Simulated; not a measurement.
The system is Te2W, a slab with vacuum.

```xyz
3
Lattice="3.5606 0.0000 0.0000 -1.7803 3.0836 0.0000 0.0000 0.0000 17.3824" Properties=species:S:1:pos:R:3 pbc="T T T"
W     0.0000    0.0000    0.0000
Te    0.0000    2.0557    1.7933
Te    0.0000    2.0557   15.5891
```

| Property | Result |
| --- | --- |
| Program | unnamed code |
| Task | single point |
| Functional | PBE |
| Potentials or basis | built-in PAW |
| Cutoff | 420 eV (not typed: the program's choice for these potentials) |
| k mesh | 9 × 9 × 2 |
| Occupations | fermi-dirac, width 0.05 eV |
| Spin | no spin polarisation |

On this cell: largest force 0.286 eV/Å; band gap on the k mesh 1.02 eV, direct.

The same run follows on a disturbed copy (atoms moved at random, drawn with an rms of 0.05 Å):

```
W Te
1.0
     3.56060    0.00000    0.00000
    -1.78030    3.08357    0.00000
     0.00000    0.00000   17.38239
W Te
1 2
Cartesian
  -0.0199 -0.0309 -0.0083
  -0.0060 2.0411 1.7805
  0.0268 2.0596 15.5565
```

What changes?

The energy moves by +4.1 meV/atom; largest force 0.665 eV/Å; band gap on the k mesh 1.04 eV, direct.

Forces on the atoms (eV/Å):
```
W    0.453  0.378 -0.307
Te  -0.116 -0.130  0.313
Te  -0.337 -0.248 -0.006
```

Stress tensor (GPa, compression positive):
```
 0.30  0.18  0.34
 0.18 -0.01  0.18
 0.34  0.18  0.48
```

Caveats: odd divisions of the mesh miss points on the zone boundary, where band edges often lie, so the gap on the mesh can be too wide; spin-orbit coupling is left out, which moves the levels of the heavy elements.

A k mesh can miss the band edges.

Run times: of two timed runs behind this (PBE single point; inputs of 3 atoms), the shorter took 6.6 s of wall time and the longer 18 s, on 2 threads of Intel Xeon at 2.7 GHz. Launch command: `dft run input.yaml --threads 2 --pin off --max-ram 5120MiB --backend cpu --events-out ev --progress --plain --runs-dir out`. The hosts were shared with other jobs. The program was a development build.
